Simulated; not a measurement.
**One structure, 5 elements: GaN, GaP, GaAs, GaSb, GaBi**

Plane-wave DFT with scalar-relativistic PAW potentials, cutoff 420 eV, Γ-centred meshes chosen by cell and gap, Gaussian smearing with energies taken to zero width. Every cell was relaxed (cell and atoms) in a run of its own, within the symmetry of its start. Functional: PBE+D3(BJ).

All members share space group F-43m and the same sites; only the element on one set of sites changes (N, P, As, Sb, Bi). Members needn't be the stable form of their composition. Energies over the elements, where given, are against the elements' standard states in the same functional (H₂, N₂, O₂ and halogens uncorrected, Hg as a solid). The first member:

Space group F-43m (No. 216). a = 4.518 Å, b = 4.518 Å, c = 4.518 Å, α = 90.00°, β = 90.00°, γ = 90.00°
```json
{"atom": "Ga", "site": "4a", "symmetry": "-43m", "x": "0.0000", "y": "0.0000", "z": "0.0000"}
{"atom": "N", "site": "4c", "symmetry": "-43m", "x": "0.2500", "y": "0.2500", "z": "0.2500"}
```

| compound | V (Å³/atom) | a (Å) | gap on mesh (eV) |
| --- | --- | --- | --- |
| GaN | 11.53 | 4.518 | 1.67 |
| GaP | 20.19 | 5.446 | 1.59 |
| GaSb | 28.78 | 6.129 | 0.00 |
| GaBi | 32.13 | 6.358 | 0.00 |

**Question.** Predict the member with As.

**Answer.** V (Å³/atom) 22.85, a (Å) 5.676, gap on mesh (eV) 0.43. Interpolating linearly in period between P and Sb would give 24.49 Å³/atom (7.1 % too large). Over the whole series the volume grows at each step down the group; a gap opens only for N, P, As (gaps under about 0.1 eV aren't resolved; a zero can be real, or an error of the semilocal functional, which closes small gaps).

Spin-orbit coupling is left out, which matters for the bands of heavy elements. For Tl, Pb and Bi spin-orbit coupling shifts energies too.

Run times: 8 timed runs behind this (PBE+D3(BJ) cell relaxation; inputs of 2 atoms) needed 2.3 s to 1.8 min of wall time each (median 17 s), on 1 to 4 threads of various AMD EPYC, Arm Neoverse and Intel Xeon processors. Launch command of the longest: `dft run input.yaml --threads 1 --pin off --max-ram 2560MiB --backend cpu --events-out ev --progress --plain --runs-dir out`. The hosts were shared, and the program was a development build.
